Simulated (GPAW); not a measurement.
# NbC (Niobocarbide) (Fm-3m) in GPAW: reference runs

How does NbC (Niobocarbide) come out in PBEsol? The cell is run as given.

All numbers are computed with GPAW 26.7.0; they aren't measurements. Logs are shortened: lines on timing, memory, paths and dates and some standing lists are left out, and cuts for length are marked. The log counts tension as positive stress, the text compression.

**1. The structure**

It takes space group Fm-3m (No. 225, cubic). Conventional cell: a = 4.469 Å, b = 4.469 Å, c = 4.469 Å, α = 90.00°, β = 90.00°, γ = 90.00°. Around Nb (site symmetry m-3m) lie 6 C at 2.23 Å. C (site symmetry m-3m) has 6 Nb at 2.23 Å as nearest neighbours.

**2. Single point, PBEsol**

Contents of run.py:

```python
from ase import Atoms
from ase.dft.bandgap import bandgap
from ase.io import write
from ase.units import GPa
from gpaw import GPAW, PW, setup_paths

setup_paths.insert(0, '.')

atoms = Atoms(['Nb', 'C'],
              cell=[[0.0, 2.23455, 2.23455],
                    [2.23455, 0.0, 2.23455],
                    [2.23455, 2.23455, 0.0]],
              scaled_positions=[[0.0, 0.0, 0.0],
                                [0.5, 0.5, 0.5]],
              pbc=True)

calc = GPAW(mode=PW(800),
            xc='PBEsol',
            kpts={'size': (10, 10, 10), 'gamma': True},
            occupations={'name': 'fermi-dirac', 'width': 0.05},
            nbands=19,
            convergence={'density': 1e-05, 'energy': 1e-05},
            maxiter=150,
            txt='gpaw.txt')
atoms.calc = calc
energy = atoms.get_potential_energy()
forces = atoms.get_forces()
stress = atoms.get_stress()
calc.write('gs.gpw')
write('result.traj', atoms)
print(f'Energy: {energy:.6f} eV')
print('Forces (eV/A):')
print(forces.round(4))
print('Stress (GPa):', (stress / GPa).round(3))
print('Fermi level:', round(calc.get_fermi_level(), 4), 'eV')
print(f'Gap: {bandgap(calc)[0]:.4f} eV, direct: {bandgap(calc, direct=True)[0]:.4f} eV')
```

Potentials or basis: PAW data sets generated in the run's folder for this functional, pw.

Launch:

```bash
gpaw-setup -f PBEsol C Nb
OMP_NUM_THREADS=1 python run.py
```

gpaw.txt:

```text
__  _  _
 | _ |_)|_||  |
 |__||  | ||/\| - 26.7.0

Input parameters:
  mode=PW(ecut=800.0),
  convergence={'density': 1e-05, 'energy': 1e-05},
  kpts=MonkhorstPack(size=(10, 10, 10), gamma=True),
  maxiter=150,
  nbands=19,
  occupations=Occupations(name='fermi-dirac', width=0.05),
  xc=XC(name='PBEsol')

Diagonalizing LCAO Hamiltonian
Converting LCAO to pw mode

              C

       Nb

Atoms  # Å, Bohr magnetons
|   | symbol |        x |        y |        z |    initial magnetic moments |
|---|--------|----------|----------|----------|-----------------------------|
| 0 |     Nb | 0.000000 | 0.000000 | 0.000000 | ( 0.0000,  0.0000,  0.0000) |
| 1 |      C | 2.234550 | 2.234550 | 2.234550 | ( 0.0000,  0.0000,  0.0000) |

Unit cell  # Å
| periodic |        x |        y |        z |  lengths |    angles |
|----------|----------|----------|----------|----------|-----------|
|      yes | 0.000000 | 2.234550 | 2.234550 | 3.160131 | 60.000000 |
|      yes | 2.234550 | 0.000000 | 2.234550 | 3.160131 | 60.000000 |
|      yes | 2.234550 | 2.234550 | 0.000000 | 3.160131 | 60.000000 |

Number of symmetries: 48
Symmetry operations  # r_c * U_cc + t_c -> r_c
|    | kind |            matrix            |
|----|------|------------------------------|
|  0 |  σ   |  1, 0, 0,  1, 0,-1,  1,-1, 0 |
|  1 |  C2  |  1, 0, 0,  1,-1, 0,  1, 0,-1 |
|  2 |  E   |  1, 0, 0,  0, 1, 0,  0, 0, 1 |
|  3 |  σ   |  1, 0, 0,  0, 0, 1,  0, 1, 0 |
|  4 |  C4  |  1, 0,-1,  1, 0, 0,  1,-1, 0 |
|  5 |  S6  |  1, 0,-1,  1,-1, 0,  1, 0, 0 |
|  6 |  σ   |  1, 0,-1,  0, 1,-1,  0, 0,-1 |
|  7 |  C3  |  1, 0,-1,  0, 0,-1,  0, 1,-1 |
|  8 |  S6  |  1,-1, 0,  1, 0, 0,  1, 0,-1 |
|  9 |  C4  |  1,-1, 0,  1, 0,-1,  1, 0, 0 |
| 10 |  C3  |  1,-1, 0,  0,-1, 1,  0,-1, 0 |
| 11 |  σ   |  1,-1, 0,  0,-1, 0,  0,-1, 1 |
| 12 |  σ   |  0, 1, 0,  1, 0, 0,  0, 0, 1 |
| 13 |  C4  |  0, 1, 0,  0, 1,-1, -1, 1, 0 |
| 14 |  C3  |  0, 1, 0,  0, 0, 1,  1, 0, 0 |
| 15 |  S6  |  0, 1, 0, -1, 1, 0,  0, 1,-1 |
| 16 |  C2  |  0, 1,-1,  1, 0,-1,  0, 0,-1 |
| 17 |  σ   |  0, 1,-1,  0, 1, 0, -1, 1, 0 |
| 18 |  S4  |  0, 1,-1,  0, 0,-1,  1, 0,-1 |
| 19 |  C4  |  0, 1,-1, -1, 1, 0,  0, 1, 0 |
| 20 |  C3  |  0, 0, 1,  1, 0, 0,  0, 1, 0 |
| 21 |  σ   |  0, 0, 1,  0, 1, 0,  1, 0, 0 |
| 22 |  S6  |  0, 0, 1,  0,-1, 1, -1, 0, 1 |
| 23 |  C4  |  0, 0, 1, -1, 0, 1,  0,-1, 1 |
| 24 |  S4  |  0, 0,-1,  1, 0,-1,  0, 1,-1 |
| 25 |  C3  |  0, 0,-1,  0, 1,-1,  1, 0,-1 |
| 26 |  C2  |  0, 0,-1,  0,-1, 0, -1, 0, 0 |
| 27 |  S6  |  0, 0,-1, -1, 0, 0,  0,-1, 0 |
| 28 |  S4  |  0,-1, 1,  1,-1, 0,  0,-1, 0 |
| 29 |  C4  |  0,-1, 1,  0, 0, 1, -1, 0, 1 |
| 30 |  C2  |  0,-1, 1,  0,-1, 0,  1,-1, 0 |
| 31 |  σ   |  0,-1, 1, -1, 0, 1,  0, 0, 1 |
| 32 |  C3  |  0,-1, 0,  1,-1, 0,  0,-1, 1 |
| 33 |  S6  |  0,-1, 0,  0, 0,-1, -1, 0, 0 |
| 34 |  S4  |  0,-1, 0,  0,-1, 1,  1,-1, 0 |
| 35 |  C2  |  0,-1, 0, -1, 0, 0,  0, 0,-1 |
| 36 |  C2  | -1, 1, 0,  0, 1, 0,  0, 1,-1 |
| 37 |  S6  | -1, 1, 0,  0, 1,-1,  0, 1, 0 |
| 38 |  S4  | -1, 1, 0, -1, 0, 1, -1, 0, 0 |
| 39 |  C3  | -1, 1, 0, -1, 0, 0, -1, 0, 1 |
| 40 |  S6  | -1, 0, 1,  0, 0, 1,  0,-1, 1 |
| 41 |  C2  | -1, 0, 1,  0,-1, 1,  0, 0, 1 |
| 42 |  C3  | -1, 0, 1, -1, 1, 0, -1, 0, 0 |
| 43 |  S4  | -1, 0, 1, -1, 0, 0, -1, 1, 0 |
| 44 |  C2  | -1, 0, 0,  0, 0,-1,  0,-1, 0 |
| 45 |  i   | -1, 0, 0,  0,-1, 0,  0, 0,-1 |
| 46 |  σ   | -1, 0, 0, -1, 1, 0, -1, 0, 1 |
| 47 |  C2  | -1, 0, 0, -1, 0, 1, -1, 1, 0 |

BZ-sampling:
[... 63 lines left out ...]
    |   5s |  1.000 |      -4.011 |    1.323 |
    |   4p |  6.000 |     -34.497 |    1.323 |
    |   5p |  0.000 |      -1.086 |    1.323 |
    |   4d |  4.000 |      -3.056 |    1.244 |
    |    d |        |      24.155 |    1.244 |

    Using partial waves for Nb as LCAO basis

  C:
    name:    Carbon
    Z:       6.0
    valence: 4
    core:    2
    charge:  0.0  # [|e|]
    compensation charges:
      type: gauss
      rc: 0.20  # [Å]
      lmax: 2
    cutoffs:
      filter: 1.14  # [Å]
      core: 1.14  # [Å]
    projectors
    | kind |    occ | energy [eV] | rcut [Å] |
    |------|--------|-------------|----------|
    |   2s |  2.000 |     -13.648 |    0.635 |
    |   2p |  2.000 |      -5.232 |    0.635 |
    |    s |        |      13.563 |    0.635 |
    |    p |        |      21.979 |    0.635 |
    |    d |        |       0.000 |    0.635 |

    Using partial waves for C as LCAO basis

Reference energy: -104871.573963  # eV

eigensolver:
  PPCG
  Converge bands: occupied
  niter=2

density mixing:
  MSR1-Mixer
  Pratt-step length: 0.05
  Maximum mixing coefficient: 0.75
  Old densities: 10
  SVD Regularization: 0.005
  Good broyden scale: 1.0
  Trust region scale: 1.0
  Backstep threshold: 4.0
  History deletion threshold: 6.0
  Fourier metric: weight=20.0, sigma=0.015

occupation numbers:
  Fermi-Dirac:
    width: 0.0500  # eV

poisson solver:
  ecut: 6400.0  # eV

xc functional:
  name: PBEsol with 2 nearest neighbor stencil

convergence criteria:
- Maximum integral of absolute [dens]ity change: 1e-05 electrons / valence electron
- Maximum [total energy] change in last 3 cyles: 1e-05 eV / valence electron
- Maximum integral of absolute [eigenst]ate change: 4e-08 eV^2 / valence electron
maximum number of iterations: 150

SCF iterations
|iter     | |      energy | eigst |  dens |
|---------|-|-------------|-------|-------|
|iter:   1| |  -25.757307 | +0.10 |       |
|iter:   2| |  -24.642714 | -2.18 | -0.74 |
|iter:   3| |  -22.061979 | -1.12 | -0.80 |
|iter:   4| |  -22.030508 | -2.78 | -1.58 |
|iter:   5| |  -22.029264 | -3.07 | -1.84 |
|iter:   6| |  -22.028304 | -4.46 | -2.54 |
|iter:   7| |  -22.028320 | -6.35 | -3.20 |
|iter:   8| |  -22.028322c| -7.72c| -3.99 |
|iter:   9| |  -22.028321c| -7.75c| -4.73 |
|iter:  10| |  -22.028321c| -9.23c| -5.89c|

Converged in 10 steps
Energy contributions relative to reference atoms: (reference = -104871.573963)

Energy contributions:
  Kinetic:           6.594612
  Coulomb:         -12.394092
  Zero:             -0.127190
  External:          0.000000
  Xc:              -16.100207
  Entropy:          -0.002888
  Spinorbit:         0.000000
  ----------------------------
  Free energy:     -22.029765
  Extrapolated:    -22.028321

dipole moment: (-16.403525, -16.403525, -16.403525)  # |e|*Ang

Fermi level: 13.108
Eigenvalues  # (at kpt = [0.000, 0.000, 0.000])
| band index |      eig [eV] | occ [0-2] |
|------------|---------------|-----------|
|          0 |       -42.482 |     2.000 |
|        ... |               |           |
|          3 |       -18.258 |     2.000 |
|          4 |        -0.226 |     2.000 |
|          5 |        11.842 |     2.000 |
|          6 |        11.842 |     2.000 |
|          7 |        11.842 |     2.000 |
|          8 |        12.987 |     1.839 |
[... 8 lines left out ...]
|         17 |        35.351 |     0.000 |
|         18 |        39.455 |     0.000 |

No gap
No difference between direct/indirect transitions

Forces  # eV/Ang
|       x |        y |       z |
|---------|----------|---------|
| 0.00000 |  0.00000 | 0.00000 |  # Nb   0
| 0.00000 | -0.00000 | 0.00000 |  # C    1

Stress tensor  # eV/Ang^3
|        x |         y |         z |
|----------|-----------|-----------|
| 0.035492 |  0.000000 |  0.000000 |
| 0.000000 |  0.035492 | -0.000000 |
| 0.000000 | -0.000000 |  0.035492 |

# Writing to gs.gpw (mode='')
```

Wall time 24 s (1 thread of Arm Neoverse V2, shared host); peak memory 0.16 GiB.

What came out:

```yaml
Free_energy: -22.0298 eV
Pressure: -5.7 GPa
Band_gap_on_the_k_mesh: none (metal or under the smearing width)
```
